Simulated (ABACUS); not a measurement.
**TaSe2 under changes of volume**

One of the cells (23.469 Å³/atom); the others are scaled copies at fixed shape and fractional positions:

```
Ta Se
1.0
     3.50985    0.00000    0.00000
    -1.75492    3.03962    0.00000
     0.00000    0.00000    6.59960
Ta Se
1 2
Direct
  0.00000 0.00000 0.00000
  0.33333 0.66667 0.24661
  0.66667 0.33333 0.75339
```

The cell is a database's computed one.

- Program: ABACUS 3.10.1
- Functional: PBE
- Potentials or basis: PseudoDojo NC SR 0.4.1 PBE standard
- Cutoff: 1184 eV
- Density cutoff: 4735 eV
- Basis: plane waves
- k mesh: 9 × 9 × 4
- Occupations: fermi-dirac, width 0.05 eV
- Spin: no spin polarisation

| volume (Å³/atom) | energy over the lowest point (meV/atom) | pressure (GPa) | largest force (eV/Å) |
| --- | --- | --- | --- |
| 22.061 | ? | ? | ? |
| 22.531 | 21.80 | 6.0 | 0.941 |
| 23.000 | 7.96 | 3.5 | 0.610 |
| 23.469 | 0.91 | 1.3 | 0.306 |
| 23.939 | 0.00 | -0.7 | 0.025 |
| 24.408 | 4.63 | -2.4 | 0.235 |
| 24.878 | 14.24 | -4.1 | 0.475 |

Task: What does the run at 22.061 Å³/atom give?

Result: Energy over the lowest point 43.18 meV/atom; pressure 8.7 GPa; largest force 1.297 eV/Å.

Worked out: A Birch-Murnaghan fit of order 3 (a polynomial in V^(-2/3)) to the other rows has its minimum at 23.78 Å³/atom with B0 = V·E''(V) = 99 GPa and B' = 4.3 at fixed shape and positions, which overstates the stiffness. It gives 43.27 meV/atom at 22.061 Å³/atom, against the run's 43.18, and -dE/dV = 8.7 GPa, against 8.7.

Energies are extrapolated to zero smearing.

Caveats: this functional lacks dispersion, which binds the layers, so the pressure and a relaxed spacing across them are unreliable; forces of over 1 eV/Å show positions far from the minimum, so gaps and moduli don't describe the material at rest (some runs).

Timing: 7 timed runs behind this (PBE equation of state; inputs of 3 atoms) needed 50 to 64 s of wall time each (median 51 s), on 4 MPI ranks of Intel Xeon Platinum 8488C (Sapphire Rapids). Launch command: `OMP_NUM_THREADS=1 mpirun -np 4 abacus > log`. The hosts were shared, so the times are rough.
